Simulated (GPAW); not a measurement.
The system is C.

```xyz
8
Lattice="2.5221 0.0000 0.0000 -1.2611 2.1842 0.0000 0.0000 0.0000 8.2371" Properties=species:S:1:pos:R:3 pbc="T T T"
C     1.2611    0.7281    6.9501
C     0.0000    1.4561    1.2870
C     0.0000    1.4561    2.8315
C     1.2610    0.7281    5.4056
C     0.0000    0.0000    7.4649
C     0.0000    0.0000    0.7722
C     0.0000    0.0000    3.3463
C     0.0000    0.0000    4.8908
```

This is a hexagonal form of diamond, not graphite.

```yaml
Program: GPAW 26.7.0
Task: relaxation of cell and atoms
Functional: SCAN
Dispersion: D4
Potentials_or_basis: GPAW PAW data sets (gpaw-data 1.2.1)
Cutoff: 800 eV
Basis: pw
k_mesh: 7 × 7 × 2
Occupations: fermi-dirac, width 0.05 eV
Spin: no spin polarisation
```

At the start: pressure -7.2 GPa; volume 5.67 Å³/atom.

**Question.** How do energy, volume and symmetry change on relaxing?

**Answer.** Over 20 steps the energy falls by 4.3 meV/atom and the volume is 5.58 Å³/atom (-1.6 %); space group P6_3/mmc (No. 194, to 0.05 Å).

Step by step:
```
step  energy change (eV)  largest force (eV/Å)  pressure (GPa)  volume (Å³)
   1              0.0000                0.3516           -7.25        45.38
   2             -0.0101                0.1713           -6.86        45.33
   3             -0.0172                0.1023           -6.00        45.25
   4             -0.0189                0.2728           -4.70        45.12
   5             -0.0205                0.2336           -4.64        45.11
   6             -0.0229                0.1644           -4.53        45.10
   7             -0.0253                0.0978           -4.35        45.08
   8             -0.0271                0.0233           -4.09        45.05
   9             -0.0280                0.0989           -3.74        45.01
  10             -0.0285                0.1422           -3.32        44.97
  11             -0.0293                0.1533           -2.87        44.92
  12             -0.0309                0.1541           -2.34        44.87
  13             -0.0328                0.1126           -1.74        44.81
  14             -0.0340                0.0269           -1.05        44.75
  15             -0.0338                0.0850           -0.24        44.67
  16             -0.0339                0.0796           -0.24        44.67
  17             -0.0340                0.0691           -0.24        44.67
  18             -0.0341                0.0542           -0.23        44.67
  19             -0.0342                0.0357           -0.23        44.67
  20             -0.0343                0.0148           -0.23        44.67
```

Final structure:
```
CELL_PARAMETERS angstrom
2.50107 0.00000 0.00000
-1.25054 2.16599 0.00000
0.00000 0.00000 8.24528
ATOMIC_POSITIONS crystal
C 0.66667 0.33333 0.84456
C 0.33333 0.66667 0.15544
C 0.33333 0.66667 0.34456
C 0.66667 0.33333 0.65544
C 0.00000 0.00000 0.90711
C 0.00000 0.00000 0.09289
C 0.00000 0.00000 0.40711
C 0.00000 0.00000 0.59289
```

Caveat: the k mesh is coarse; the real-space grid changes only in steps as the cell moves; the PAW data sets were made with another functional, which shifts forces and pressure a little.

Time and hardware: the SCAN+D4 cell relaxation behind this (8 atoms in its input) needed 19 min on one thread of AMD EPYC 9R14 (Zen 4). The host was shared, so the time is rough.
